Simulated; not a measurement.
# AlGa3N4: ab initio molecular dynamics

This session takes AlGa3N4 and sets out to run short molecular dynamics at set temperatures.

Computed with an electronic-structure code (DFT PBE, scalar-relativistic, plane waves, PAW, unless a step's input says otherwise).

## (1) The structure to begin with

It takes space group P-43m (No. 215, cubic). Conventional cell: a = 4.472 Å, b = 4.472 Å, c = 4.472 Å, α = 90.00°, β = 90.00°, γ = 90.00°. Around Al (site symmetry -43m) lie 4 N at 1.89 Å. Ga (site symmetry -42m) is surrounded by 4 N at 1.95 Å. N (site symmetry 3m) has 1 Al at 1.89 Å and 3 Ga at 1.95 Å as nearest neighbours.

As a file:

```xyz
16
Lattice="-4.4717 4.4717 0.0000 0.0000 4.4717 -4.4717 -4.4717 0.0000 -4.4717" Properties=species:S:1:pos:R:3 pbc="T T T"
Al   -4.4717    4.4717   -4.4717
Al    0.0000    0.0000    0.0000
Ga   -2.2358    2.2358    0.0000
Ga   -2.2358    2.2358   -4.4717
Ga   -2.2358    4.4717   -2.2358
Ga   -2.2358    0.0000   -2.2358
Ga    0.0000    2.2358   -2.2358
Ga   -4.4717    2.2358   -2.2358
N    -5.5641    3.3793   -3.3793
N    -1.0924    3.3793   -3.3793
N    -5.5641    5.5641   -5.5641
N    -1.0924    1.0924   -1.0924
N    -3.3793    3.3793   -5.5641
N    -3.3793    3.3793   -1.0924
N    -3.3793    5.5641   -3.3793
N    -3.3793    1.0924   -3.3793
```

It goes back to an entry of the Materials Project, which need not be the stable form.

No relaxation comes first: the listed cell is the starting point.

## (2) Reference: the perfect supercell

input.yaml

```yaml
crystal:
  lattice:
    - [-4.47168536, 4.47168536, 0.0]
    - [0.0, 4.47168536, -4.47168536]
    - [-4.47168536, 0.0, -4.47168536]
  atoms:
    - { symbol: Al, position: [0.5, 0.5, 0.5] }
    - { symbol: Al, position: [0.0, 0.0, 0.0] }
    - { symbol: Ga, position: [0.5, 0.0, 0.0] }
    - { symbol: Ga, position: [0.0, 0.5, 0.5] }
    - { symbol: Ga, position: [0.5, 0.5, 0.0] }
    - { symbol: Ga, position: [0.0, 0.0, 0.5] }
    - { symbol: Ga, position: [0.0, 0.5, 0.0] }
    - { symbol: Ga, position: [0.5, 0.0, 0.5] }
    - { symbol: "N", position: [0.62214279, 0.13357163, 0.62214279] }
    - { symbol: "N", position: [0.12214279, 0.63357163, 0.12214279] }
    - { symbol: "N", position: [0.62214279, 0.62214279, 0.62214279] }
    - { symbol: "N", position: [0.12214279, 0.12214279, 0.12214279] }
    - { symbol: "N", position: [0.13357163, 0.62214279, 0.62214279] }
    - { symbol: "N", position: [0.63357163, 0.12214279, 0.12214279] }
    - { symbol: "N", position: [0.62214279, 0.62214279, 0.13357163] }
    - { symbol: "N", position: [0.12214279, 0.12214279, 0.63357163] }
  symmetry: { detect: false }
basis:
  ecutwfc: 420
kpoints:
  mp_grid: { grid: [2, 2, 2], shift: [0.5, 0.5, 0.5] }
hamiltonian:
  xc: pbe
scf:
  occupations: { method: gaussian, width: 0.1 }
output:
  forces: true
  stress: true
  eigenvalues: true
```

On the command line:

```sh
$ dft run input.yaml --threads 4 --pin off --max-ram 5120MiB --backend cpu --events-out ev --progress --plain --runs-dir out
```

What it wrote, cut to the lines that bear on the results:

```text
Warning: RAYON_NUM_THREADS=4 ignored (pool sized by the plan → 4); use --threads N
[...]
Pseudopotentials: kind: paw
Pseudopotential: Al, paw, valence charge 3, recommended cutoff 420 eV (normal), Al.paw
Pseudopotential: Ga, paw, valence charge 13, recommended cutoff 420 eV (normal), Ga.paw
Pseudopotential: N, paw, valence charge 5, recommended cutoff 420 eV (normal), N.paw
Functional definition: PBE
[...]
Crystal: 16 atoms, lattice volume = 178.831 Å³
Basis set: ecut = 420 eV, 3479 PW (Γ), exchange–correlation on 90×90×90 points (8 copies of the dense FFT grid, shifted against one another)
Bands: 78, of which v1, the nominal top of the filled ones, is band 62 counted from 1 (61 counted from 0)
Symmetry: 1 space group operations
k-points: 4 of 8 (time reversal used)
[...]
SCF iter   1: F=—  HF=-26855.765086 eV  |F-HF|=—  |Δ(HF+E_count)|=         —  Δρ=2.04e-3  dr2=3.39e-3  ethr=1.77e-3  ⟨swp⟩=7.2  Hψ=1244  notcnv=0  defer=2
[...]
SCF iter   7: F=-26855.766227 eV  HF=-26855.766227 eV  |F-HF|=1.75e-9  |Δ(HF+E_count)|=   4.87e-8  Δρ=5.24e-6  dr2=4.38e-8  ethr=8.06e-11  ⟨swp⟩=9.0  Hψ=1136  notcnv=0
[...]
SCF converged after 7 iterations
Free energy (F): -26855.766227 eV
[...]
E sigma→0 (E₀):  -26855.766227 eV
Fermi energy:    10.621952 eV
[...]
--- Forces (eV/Å), atoms counted from 1 ---
  atom   1  Al     0.01346116    -0.01346177     0.01345800
  atom   2  Al     0.01346074    -0.01345949     0.01345920
  atom   3  Ga    -0.00043895     0.00044070    -0.00324366
  atom   4  Ga    -0.00043926     0.00043970    -0.00323888
  atom   5  Ga    -0.00043952     0.00323836    -0.00043895
  atom   6  Ga    -0.00044031     0.00324237    -0.00043916
  atom   7  Ga    -0.00324281     0.00043955    -0.00043915
  atom   8  Ga    -0.00323987     0.00043912    -0.00043903
[...]
--- Stress (GPa, compression-positive) ---
        4.986452       0.320716      -0.320713
        0.320716       4.986452       0.320712
       -0.320713       0.320712       4.986456
  P = ⅓ Tr σ = 4.9865 GPa (49.865 kbar)
--- Band table (eV) ---
[...]
```

Wall time 2.2 s (4 threads of Intel Xeon Platinum 8488C (Sapphire Rapids), shared host); peak memory 0.61 GiB.

## (3) A trajectory at 1200 K

54 steps of 2 fs with a Langevin thermostat, velocities drawn for 1200 K, at 1.04 times the reference volume.

Edit input.yaml of step 2 so:

```diff
@@ -2,5 +2,5 @@
   lattice:
-    - [-4.47168536, 4.47168536, 0.0]
-    - [0.0, 4.47168536, -4.47168536]
-    - [-4.47168536, 0.0, -4.47168536]
+    - [-4.5305300734, 4.5305300734, 0.0]
+    - [0.0, 4.5305300734, -4.5305300734]
+    - [-4.5305300734, 0.0, -4.5305300734]
   atoms:
@@ -22,3 +22,2 @@
     - { symbol: "N", position: [0.12214279, 0.12214279, 0.63357163] }
-  symmetry: { detect: false }
 basis:
@@ -30,3 +29,5 @@
 scf:
-  occupations: { method: gaussian, width: 0.1 }
+  occupations: { method: fermi_dirac, width: 0.1034 }
+  lower_state_search: "off"
+  convergence: { dr2_threshold: 1.0e-07 }
 output:
@@ -34,2 +35,9 @@
   stress: true
-  eigenvalues: true
+md:
+  timestep: 2.0
+  n_steps: 54
+  ensemble: nvt_langevin
+  temperature: 1200.0
+  initial_velocities: maxwell_boltzmann
+  seed: 99987
+  friction: 0.02
```

On the command line:

```sh
$ dft run input.yaml --threads 4 --pin off --max-ram 5120MiB --backend cpu --events-out ev --progress --plain --runs-dir out
```

What it wrote, cut to the lines that bear on the results:

```text
Warning: md: disabling space-group detection — thermal motion breaks the input geometry's symmetry, so no spatial operation reduces the k-mesh or symmetrises the density; time reversal is kept, so that k and −k are solved as one point where they differ and the mesh holds both, and exact [...]
Warning: output.stress: scf.convergence.dr2_threshold = 1e-7 eV (the SCF's general default) is looser than the 1.6e-9 eV advised for a printed stress (1e-10 eV for each atom of the cell: 16). What an SCF threshold leaves in a stress goes as its square root, and in the free energy as the [...]
Warning: RAYON_NUM_THREADS=4 ignored (pool sized by the plan → 4); use --threads N
[...]
[... 5 set-up lines as earlier in the session ...]
[...]
Crystal: 16 atoms, lattice volume = 185.985 Å³
Basis set: ecut = 420 eV, 3695 PW (Γ), exchange–correlation on 90×90×90 points (8 copies of the dense FFT grid, shifted against one another)
Bands: 78, of which v1, the nominal top of the filled ones, is band 62 counted from 1 (61 counted from 0)
[... 1 set-up line as earlier in the session ...]
k-points: 4 of 8 (time reversal used)
[...]
SCF iter   1: F=—  HF=-26855.822308 eV  |F-HF|=—  |Δ(HF+E_count)|=         —  Δρ=2.06e-3  dr2=3.60e-3  ethr=1.77e-3  ⟨swp⟩=7.0  Hψ=1217  notcnv=0  defer=4
[...]
md step     0: t =     0.00 fs  T =  1125.0 K  F+E_penalty+E_count = -26855.82364397 eV  E_kin = 2.326680 eV  P_inst = -0.8472 GPa  (7 SCF iters)
[...]
md step     1: t =     2.00 fs  T =  1053.1 K  F+E_penalty+E_count = -26855.75867604 eV  E_kin = 2.177934 eV  P_inst = -0.8085 GPa  (8 SCF iters)
[...]
SCF iter   8: F=-26855.574847 eV  HF=-26855.574847 eV  |F-HF|=1.98e-8  |Δ(HF+E_count)|=   5.89e-9  Δρ=3.86e-6  dr2=3.23e-8  ethr=8.06e-11  ⟨swp⟩=4.0  Hψ=1036  notcnv=0
```

## (4) The log goes on: dynamics (nvt_langevin) at 1200 K, volume x 1.04

Output, continued, cut to the lines that bear on the results:

```text
[...]
md step     2: t =     4.00 fs  T =   888.3 K  F+E_penalty+E_count = -26855.57484692 eV  E_kin = 1.837163 eV  P_inst = -0.6631 GPa  (8 SCF iters)
[...]
md step    15: t =    30.00 fs  T =  1127.7 K  F+E_penalty+E_count = -26854.41514324 eV  E_kin = 2.332193 eV  P_inst = 0.7628 GPa  (6 SCF iters)
[...]
md step    28: t =    56.00 fs  T =  1064.3 K  F+E_penalty+E_count = -26853.86704720 eV  E_kin = 2.201243 eV  P_inst = 0.3437 GPa  (6 SCF iters)
[...]
md step    41: t =    82.00 fs  T =  1233.4 K  F+E_penalty+E_count = -26853.39396722 eV  E_kin = 2.550925 eV  P_inst = 1.7024 GPa  (6 SCF iters)
[...]
md step    53: t =   106.00 fs  T =  1624.2 K  F+E_penalty+E_count = -26854.21479215 eV  E_kin = 3.359105 eV  P_inst = 1.4315 GPa  (6 SCF iters)
[...]
md step    54: t =   108.00 fs  T =  1690.8 K  F+E_penalty+E_count = -26854.11670675 eV  E_kin = 3.496903 eV  P_inst = 1.8312 GPa  (7 SCF iters)
SCF converged after 7 iterations
Free energy (F): -26854.116707 eV
[...]
E sigma→0 (E₀):  -26854.116706 eV
Entropy (-TS):   -0.000001 eV (-0.000 meV/atom)
Fermi energy:    9.962657 eV
[...]
--- Forces (eV/Å), atoms counted from 1 ---
  atom   1  Al     0.87339684    -0.62358981    -0.52900072
  atom   2  Al     0.14693839    -0.14052874    -0.31898026
  atom   3  Ga     0.15176099     2.10165826    -1.14363127
  atom   4  Ga    -0.06778084    -1.75430765    -1.28410493
  atom   5  Ga     0.61625398    -0.37697064     1.51535203
  atom   6  Ga    -0.12440421     0.27868272     1.13047874
  atom   7  Ga    -0.62344767    -0.55318378     0.21665895
  atom   8  Ga     0.47922261     2.27221490    -0.53589455
[...]
--- Stress (GPa, compression-positive) ---
        0.154711       0.720808      -1.029482
        0.720782      -0.774427      -0.734889
       -1.029459      -0.734866       0.088533
  P = ⅓ Tr σ = -0.1771 GPa (-1.771 kbar)
--- MD trajectory: 54 steps, t = 0.0 → 108.0 fs ---
  final state: T = 1690.8 K   F+E_penalty+E_count = -26854.11670675 eV   E_kin = 3.496903 eV
```

It took 1.8 min on 4 threads of Intel Xeon Platinum 8488C (Sapphire Rapids), shared host; peak memory 0.66 GiB.

## (5) Along the run

One row in 3; energies are changes from the first frame, and the pressure holds the kinetic part:

```
time (fs)  T (K)  potential (meV/atom)  pressure (GPa)
      0.0   1125                   0.0            -0.8
      6.0    675                  31.6            -0.4
     12.0    589                  74.0             0.8
     18.0    758                  73.7             0.8
     24.0    983                  68.6             0.6
     30.0   1128                  88.0             0.8
     36.0    878                 132.1             1.3
     42.0    961                 152.6             1.4
     48.0    756                 151.1             0.7
     54.0   1006                 128.5             0.3
     60.0   1089                 120.1             0.5
     66.0    914                 152.2             1.4
     72.0    739                 171.7             1.8
     78.0   1136                 155.8             1.8
     84.0   1136                 151.7             1.5
     90.0    905                 169.3             1.6
     96.0    992                 156.9             1.4
    102.0   1499                 108.5             1.1
    108.0   1691                 106.7             1.8
```

Positions and forces at chosen times:

```xyz
16
Lattice="-4.531 4.531 0.000 0.000 4.531 -4.531 -4.531 0.000 -4.531" Properties=species:S:1:pos:R:3:forces:R:3 pbc="T T T" time_fs=72.0 T_K=739
Al   -4.459    4.530   -4.458   -1.560   -0.984   -0.453
Al   -0.065   -0.006    0.062    0.629    0.890    0.364
Ga   -2.230    2.159    0.262   -0.217    0.162   -1.779
Ga   -2.219    2.162   -4.322    0.172    1.877    0.181
Ga   -2.396    4.653   -2.003    1.016   -0.646   -0.403
Ga   -2.110   -0.227   -2.102   -0.324    2.463   -0.482
Ga    0.014    2.498   -2.245    0.668   -2.682    2.592
Ga   -4.331    2.293   -2.239    0.365   -1.927    2.203
N    -5.517    3.225   -3.276   -0.669    2.136   -0.907
N    -1.064    3.450   -3.258   -2.968    2.693   -1.652
N    -5.618    5.729   -5.397    0.827   -1.814   -2.482
N    -1.171    1.265   -1.109    1.174   -2.100    0.946
N    -3.326    3.397   -5.465   -0.341   -0.150   -0.256
N    -3.392    3.331   -0.848   -0.262    1.364   -1.257
N    -3.642    5.697   -3.389    2.730    0.076    2.478
N    -3.315    1.044   -3.340   -1.242   -1.358    0.907
16
Lattice="-4.531 4.531 0.000 0.000 4.531 -4.531 -4.531 0.000 -4.531" Properties=species:S:1:pos:R:3:forces:R:3 pbc="T T T" time_fs=108.0 T_K=1691
Al   -4.471    4.549   -4.321    0.873   -0.624   -0.529
Al    0.026    0.065    0.241    0.147   -0.141   -0.319
Ga   -2.184    2.104    0.187    0.152    2.102   -1.144
Ga   -2.183    2.253   -4.240   -0.068   -1.754   -1.284
Ga   -2.321    4.558   -2.123    0.616   -0.377    1.515
Ga   -2.122   -0.204   -2.151   -0.124    0.279    1.130
Ga    0.041    2.357   -2.067   -0.623   -0.553    0.217
Ga   -4.393    2.117   -2.024    0.479    2.272   -0.536
N    -5.500    3.375   -3.345   -0.301   -1.548    0.822
N    -1.109    3.432   -3.326    0.603    1.215    2.375
N    -5.461    5.633   -5.452   -2.162   -0.904    0.354
N    -1.039    1.016   -1.020   -0.409    0.983    0.789
N    -3.310    3.265   -5.375   -0.506    1.927   -0.745
N    -3.510    3.548   -0.847    2.302   -2.162   -1.704
N    -3.410    5.750   -3.205   -0.013   -1.276   -0.479
N    -3.249    0.996   -3.157   -0.966    0.562   -0.464
```

Pair distribution functions g(r) over the second half, up to half the cell's height:

```
r (Å)  Al-N  Ga-N
 1.65   0.0   0.0
 1.75   0.9   0.5
 1.85   8.1   3.5
 1.95   8.3   7.6
 2.05   2.8   4.8
 2.15   0.0   2.2
 2.25   0.0   0.3
 2.35   0.0   0.0
 2.45   0.0   0.0
 2.55   0.0   0.0
```

## (6) Summary of results

```
                                                 quantity                        value
               mean temperature, second half (1200 K run)         1091 K, spread 248 K
                  mean pressure, second half (1200 K run)                      1.3 GPa
mean potential energy above the perfect cell (1200 K run)                 140 meV/atom
       mean square move, first to last frame (1200 K run)  Al 0.01, Ga 0.02, N 0.02 Å²
```

In words: Over the second half of the 1200 K run the temperature averages 1091 K, with a standard deviation of 248 K. Among the stored frames no atom gets farther than 0.3 Å from its first place (drift of the whole removed), against a shortest distance of 1.92 Å, so within this short run the atoms stay near their sites. The trajectories are far too short for converged averages.
